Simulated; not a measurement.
## TeO2 (P4_12_12): gap against strain (uniaxial along z, other directions held)

A 12-atom cell of TeO2 (P4_12_12) from a materials database, relaxed with r2SCAN in a plane-wave code, then strained (uniaxial along z, other directions held; changes of length per length, axes as in the cell below) with the atoms relaxed again within the symmetry that is left. The symmetry is P4_12_12 (No. 92, tetragonal); conventional cell a = 4.844 Å, c = 7.704 Å, 15.07 Å³ an atom. Te has 4 O at 1.88–2.13 Å; O has 2 Te at 1.88–2.13 Å. Calculated for a static, non-magnetic cell.

```
CELL_PARAMETERS angstrom
4.84449 0.00000 0.00000
0.00000 4.84449 0.00000
0.00000 0.00000 7.70394
ATOMIC_POSITIONS crystal
Te 0.97009 0.97009 0.50000
Te 0.52991 0.47009 0.75000
Te 0.47009 0.52991 0.25000
Te 0.02991 0.02991 0.00000
O 0.73807 0.86109 0.31600
O 0.26193 0.13891 0.81600
O 0.86109 0.73807 0.68400
O 0.36109 0.76193 0.06600
O 0.13891 0.26193 0.18400
O 0.23807 0.63891 0.43400
O 0.76193 0.36109 0.93400
O 0.63891 0.23807 0.56600
```

Gaps are the least over each mesh (PBE 6×6×4, r2SCAN 6×6×4, HSE06 4×4×2 when unstrained) and the special points, which keep their unstrained names; stress is the change from the unstrained cell, compression positive.

```tsv
strain (%)	gap, PBE (eV)	gap, r2SCAN (eV)	gap, HSE06 (eV)	edges, HSE06	stress along the strain, r2SCAN (GPa)	energy rise, r2SCAN (meV/atom)
-3.0	3.036	–	4.146	(0, 1/3, -1/8) → Γ–M (0.52)	–	–
-2.0	3.039	–	4.150	(0, 0.344, -0.010) → Γ–M (0.51)	–	–
-1.0	3.039	–	4.154	Γ–X (0.69) → Γ–M (0.51)	–	–
0.0	3.039	3.431	4.160	Γ–X (0.70) → Γ–M (0.50)	0.00	0.0
+1.0	3.039	3.431	–	–	-0.80	0.4
+2.0	3.039	3.432	4.171	Γ–X (0.72) → Γ–M (0.49)	-1.52	1.5
+3.0	3.040	3.433	4.176	Γ–X (0.72) → Γ–M (0.48)	-2.09	3.2
```

Between zero and the nearest strains the slope of the HSE06 gap against strain is +0.006 eV per percent for negative and +0.005 for positive strain.

Spin-orbit coupling is left out, which matters wherever the heavy atoms make up the band edges.

Where an edge lies off the special points, it is a point of the mesh or the k point where a search put PBE's edge or least direct gap, reused for the other functionals, whose own edges may lie a little apart.

The meshes of the hybrids are coarse, so their gaps aren't converged to the digits shown.

Wall times with 12 atoms in the input: PBE single point (7 runs), 2.2 to 16 s each; r2SCAN single point (4 runs), 4.4 to 19 s each; HSE06 single point (6 runs), 51 to 75 s each. They ran on one NVIDIA H100 GPU, with 2 threads of AMD EPYC 7R13 (Zen 3). This isn't a like-for-like benchmark. The hosts were shared, and the program was a development build.
